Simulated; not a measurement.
**LaCu₂: strain and displacement**

```
CELL_PARAMETERS angstrom
4.34600 0.00000 0.00000
-2.17300 3.76375 0.00000
0.00000 0.00000 3.80700
ATOMIC_POSITIONS crystal
La 0.00000 0.00000 0.00000
Cu 0.33333 0.66667 0.50000
Cu 0.66667 0.33333 0.50000
```

Atom numbers follow the list: La1, Cu2, Cu3.

The cell comes from COD entry 2310318, which wasn't checked; take it as a given geometry.

No spin–orbit coupling, which matters for the heavy atoms here.

Computed with an electronic-structure code, DFT, LDA, all-electron LAPW, scalar-relativistic.

Sampling and basis: a Γ-centred 11×11×11 k mesh, Fermi–Dirac smearing of 0.05 eV, basis error target 1 meV/atom, no spin polarisation.

The unchanged cell is at -6.11 GPa.

In a metal, stresses and small energies carry noise from the k mesh.

x, y and z are the Cartesian axes of the cell as listed; fractional coordinates follow a strain, and an engineering shear is twice the off-diagonal strain component.

(1) One change gave: energy change +1 meV/atom; stress change (xx, yy, zz, yz, xz, xy) 0.06, 0.03, 0.06, 0.42, 0.42, 0.42 GPa, compression positive; change of the force on Cu2 (0.039, 0.002, -0.004) eV/Å. Which change was it?
A. equal xy, yz and zx engineering shear strains of -2 %
B. equal xy, yz and zx engineering shear strains of -1 %
C. equal xy, yz and zx engineering shear strains of +2 %
D. equal xy, yz and zx engineering shear strains of +1 %

## Answers

(1) A. For equal xy, yz and zx engineering shear strains of -1 %: energy change under 1 meV/atom; stress change (xx, yy, zz, yz, xz, xy) 0.02, 0.01, 0.02, 0.21, 0.21, 0.20 GPa, compression positive; change of the force on Cu3 (-0.020, 0.000, 0.001) eV/Å. For equal xy, yz and zx engineering shear strains of +1 %: energy change under 1 meV/atom; stress change (xx, yy, zz, yz, xz, xy) 0.02, 0.01, 0.02, -0.20, -0.20, -0.20 GPa, compression positive; change of the force on Cu2 (-0.022, 0.000, -0.001) eV/Å. For equal xy, yz and zx engineering shear strains of +2 %: energy change +1 meV/atom; stress change (xx, yy, zz, yz, xz, xy) 0.06, 0.02, 0.07, -0.39, -0.39, -0.39 GPa, compression positive; change of the force on Cu2 (-0.046, 0.001, -0.004) eV/Å.

Timing: 5 timed runs behind this (inputs of 3 atoms) took 65 s to 6.7 min of wall time each (median 6.2 min), on one thread of Intel Xeon 6975P-C (Granite Rapids) or Intel Xeon Platinum 8488C (Sapphire Rapids). Launch command: `dft run input.yaml --threads 1 --pin off --max-ram 4096MiB --backend cpu --events-out ev --progress --plain --runs-dir out`. The hosts were shared, so the times are rough. The program was a development build.
